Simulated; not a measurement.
Input deck for the program, then the block of the output on the nuclei.

The cell is a computed structure from the Materials Project (it need not be an observed phase).

```yaml
crystal:
  lattice:
    - [3.1569519992, 0.0, 0.0]
    - [0.0, 12.01665701, 0.0]
    - [-1.3950799349, 0.0, 5.0120095946]
  atoms:
    - { symbol: Al, position: [0.58024653, 0.83422061, 0.15805897] }
    - { symbol: Al, position: [0.81893969, 0.56678665, 0.17806832] }
    - { symbol: Al, position: [0.18106031, 0.06678665, 0.32193168] }
    - { symbol: Al, position: [0.41975347, 0.33422061, 0.34194103] }
    - { symbol: Al, position: [0.58024653, 0.66577939, 0.65805897] }
    - { symbol: Al, position: [0.81893969, 0.93321335, 0.67806832] }
    - { symbol: Al, position: [0.18106031, 0.43321335, 0.82193168] }
    - { symbol: Al, position: [0.41975347, 0.16577939, 0.84194103] }
    - { symbol: O, position: [0.01834602, 0.87375243, 0.00607253] }
    - { symbol: O, position: [0.59636834, 0.69444943, 0.00566462] }
    - { symbol: O, position: [0.67311503, 0.99206513, 0.30987195] }
    - { symbol: O, position: [0.32688497, 0.49206513, 0.19012805] }
    - { symbol: O, position: [0.98165398, 0.37375243, 0.49392747] }
    - { symbol: O, position: [0.40363166, 0.19444943, 0.49433538] }
    - { symbol: O, position: [0.59636834, 0.80555057, 0.50566462] }
    - { symbol: O, position: [0.01834602, 0.62624757, 0.50607253] }
    - { symbol: O, position: [0.67311503, 0.50793487, 0.80987195] }
    - { symbol: O, position: [0.32688497, 0.00793487, 0.69012805] }
    - { symbol: O, position: [0.40363166, 0.30555057, 0.99433538] }
    - { symbol: O, position: [0.98165398, 0.12624757, 0.99392747] }
kpoints:
  mp_grid: { grid: [8, 2, 5] }
scf:
  occupations: { method: fermi_dirac, width: 0.02 }
hamiltonian:
  xc: pbe
  pseudopotentials: { kind: paw }
output:
  forces: true
  stress: true
  populations: true
  efg:
    quadrupole_moments_barn: { Al: 0.1466, O: -0.02558 }
    contact_densities: true
```

```sh
dft run input.yaml --threads 1 --pin off --max-ram 2560MiB --backend cpu --events-out ev --progress --plain --runs-dir out
```

Of the output, the block on the nuclei alone is shown; the set-up, the SCF iterations, energies, forces and stress are cut. One atom of each set with nearly equal values is shown.

```
--- PAW observables at the nuclei: V_zz in 10²¹ V/m², potentials from the cell's mean, atoms counted from 1 ---
  atom   1  Al V_zz =    -1.833229   η = 0.0889   by run symmetry: allowed   C_q = -6.4984 MHz
            electrostatic potential = -1230.008843 V   contact ρ = 10079.157625 e/Å³
  atom   2  Al V_zz =    +1.681277   η = 0.5606   by run symmetry: allowed   C_q = +5.9597 MHz
            electrostatic potential = -1230.335530 V   contact ρ = 10079.321915 e/Å³
  atom   9  O  V_zz =    -7.340896   η = 0.1906   by run symmetry: allowed   C_q = +4.5405 MHz
            electrostatic potential = -624.114083 V   contact ρ = 2154.130977 e/Å³
  atom  10  O  V_zz =    -4.644892   η = 0.3225   by run symmetry: allowed   C_q = +2.8730 MHz
            electrostatic potential = -624.068516 V   contact ρ = 2154.619298 e/Å³
  atom  11  O  V_zz =    -3.311859   η = 0.1470   by run symmetry: allowed   C_q = +2.0485 MHz
            electrostatic potential = -623.891865 V   contact ρ = 2154.716632 e/Å³
```

At this cell the PBE pressure is 7 GPa, so with PBE the cell would grow if it were relaxed. The entry's cell may itself be off.

A run of the calculation behind this (20 atoms in its input) needed 44 s (wall time) on one thread of Arm Neoverse V2. The host was shared, so the time is rough. The program was a development build.
